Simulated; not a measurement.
**Point defect: Mn on a Sn site in SnS₂**

Theory: DFT PBE+D3(BJ), scalar-relativistic, plane waves, PAW. Run with 420 eV cutoff, 2×2×2 k-mesh, Gaussian smearing of 0.01 eV, collinear spin.

Host crystal, relaxed:

```cif
data_structure
_symmetry_space_group_name_H-M 'P 1'
_symmetry_Int_Tables_number 1
_cell_length_a 3.6685
_cell_length_b 3.6685
_cell_length_c 11.6527
_cell_angle_alpha 90.000
_cell_angle_beta 90.000
_cell_angle_gamma 120.000
_cell_volume 135.81
loop_
_atom_site_label
_atom_site_type_symbol
_atom_site_fract_x
_atom_site_fract_y
_atom_site_fract_z
_atom_site_occupancy
Sn1 Sn 0.33333 0.66667 0.62508 1
Sn2 Sn 0.66667 0.33333 0.12508 1
S1 S 0.66667 0.33333 0.75188 1
S2 S 0.33333 0.66667 0.25188 1
S3 S 0.00000 0.00000 0.99804 1
S4 S 0.00000 0.00000 0.49804 1
```

Supercell of 42 atoms, rows in host cell vectors: 1 3 0; 2 -1 0; 0 0 -1. Atoms relax at the host's cell, keeping the symmetry that the supercell leaves at the site. The cell is small, so energies carry finite-size errors of tenths of an eV. The host's Kohn–Sham gap is 1.07 eV. Charged cells are corrected for image charges with the computed static dielectric tensor (mean 15.0) and aligned with the host's potential at far atoms (alignment terms reach 0.26 eV). No band-filling term is added, and the Fermi level counts from the host's valence band top.

Defect: Mn on a Sn site set at (0.333, 0.667, 0.625) of the host cell. Before relaxation its nearest neighbours are 6 S at 2.58 Å.

```json
{"charge": "+1", "over the neutral state (eV)": "-0.10", "moment (μB)": "3.00", "largest move (Å)": "0.21", "atoms near the site": "3 S at 2.37 Å, 3 S at 2.38 Å"}
{"charge": "0", "over the neutral state (eV)": "0.00", "moment (μB)": "3.00", "largest move (Å)": "0.20", "atoms near the site": "3 S at 2.38 Å, 3 S at 2.39 Å"}
{"charge": "-1", "over the neutral state (eV)": "1.02", "moment (μB)": "2.26", "largest move (Å)": "0.22", "atoms near the site": "6 S at 2.37 Å"}
```

Among the charges computed the stable one is +1 at the valence band top, changing to 0 at 0.10 eV, changing to -1 at 1.02 eV. In charge -1 the cell has partly filled bands: a level of the defect may be part filled, the carrier may sit in the host's bands, or levels may cross between the k points, so transitions that involve it are doubtful. Fractional moments come from partly filled bands of the small cell.

Cost: 4 runs of about 37 core-minutes in all, on Arm Neoverse V2 (shared hosts).